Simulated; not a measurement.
**From band curvature to drive current**

Plane-wave DFT, PBE, scalar-relativistic PAW potentials, cutoff 420 eV, no spin-orbit coupling; no spin polarisation. Relaxed crystals whose conduction band edge is a single valley at Γ; masses by central differences along the Cartesian axes of the standard setting.

| crystal | gap (eV) | gap kind | m_x | m_y | m_z (mₑ) |
| --- | --- | --- | --- | --- | --- |
| TiO₂ (P4_2/mnm) | 1.86 | direct | 1.16 | 1.16 | 0.577 |
| AlN (P6_3mc) | 4.03 | direct | 0.296 | 0.296 | 0.282 |
| ZnS (F-43m) | 2.02 | direct | 0.168 | 0.168 | 0.168 |
| CdGa₂Se₄ (I-4) | 1.34 | direct | 0.126 | 0.126 | 0.173 |
| BaCu₂Se₂ (I4/mmm) | 0.47 | direct | 0.156 | 0.156 | 2.9 |
| InP (F-43m) | 0.44 | direct | 0.039 | 0.039 | 0.039 |

Take a film 7 nm thick, normal along z, current along x, at 300 K. Work out the injection velocity, the density-of-states capacitance and the confinement shift.

For a non-degenerate gas v_T = √(2k_BT/πm_x) = 5.38×10⁶ cm/s ÷ √(m_x/mₑ); one valley with both spins has C_Q = e²√(m_x m_y)/πħ² = 66.9 μF/cm² × √(m_x m_y)/mₑ; hard walls lift the first subband by ħ²π²/(2m_z t²) = 376 meV nm² ÷ (t² m_z/mₑ).
| crystal | v_T (10⁷ cm/s) | C_Q (μF/cm²) | shift (meV) |
| --- | --- | --- | --- |
| TiO₂ (P4_2/mnm) | 0.50 | 77.6 | 13 |
| AlN (P6_3mc) | 0.99 | 19.8 | 27 |
| ZnS (F-43m) | 1.31 | 11.2 | 46 |
| CdGa₂Se₄ (I-4) | 1.52 | 8.4 | 44 |
| BaCu₂Se₂ (I4/mmm) | 1.36 | 10.4 | 3 |
| InP (F-43m) | 2.72 | 2.6 | 197 |

With a gate oxide of 1 nm equivalent thickness (3.45 μF/cm²), which gives the most current per gate overdrive in the ballistic limit?

The gate capacitance is the series value C_G = 1/(1/C_ox + 1/C_Q), and the current goes as C_G v_T: InP (F-43m) 1.00, CdGa₂Se₄ (I-4) 0.92, BaCu₂Se₂ (I4/mmm) 0.87, ZnS (F-43m) 0.86, AlN (P6_3mc) 0.72, TiO₂ (P4_2/mnm) 0.41 (relative). For an isotropic mass C_G v_T peaks where C_Q = C_ox, at about 0.05 mₑ. This measure doesn't part those within 10 % of the top value: InP (F-43m), CdGa₂Se₄ (I-4). C_Q is the degenerate value and v_T the non-degenerate one; at high drain bias only forward-going states fill, which halves C_Q, while degeneracy raises the velocity, so values within about 10 % of each other aren't ranked. Scattering and the charge centroid are left out, and so are side valleys, which confinement lifts less and can make the lowest. Members with gaps over 3 eV here are hard to dope and contact. In oxides whose conduction band is of d states, electrons tend to self-trap as polarons, and the band mass says little. Where the shift is under 25 meV (TiO₂ (P4_2/mnm), BaCu₂Se₂ (I4/mmm)) higher subbands (the second lies three shifts above the first) fill in part at 300 K, so C_Q is larger than given. Where the shift is over a third of the gap (InP (F-43m)) the band isn't parabolic that far up, so the true shift is smaller and the mass larger. Semilocal functionals give gaps too small and so, as a rule, masses too light.

Cost: about 23 core-minutes for the runs cited, on Arm Neoverse V2, Arm Neoverse V1 (shared hosts).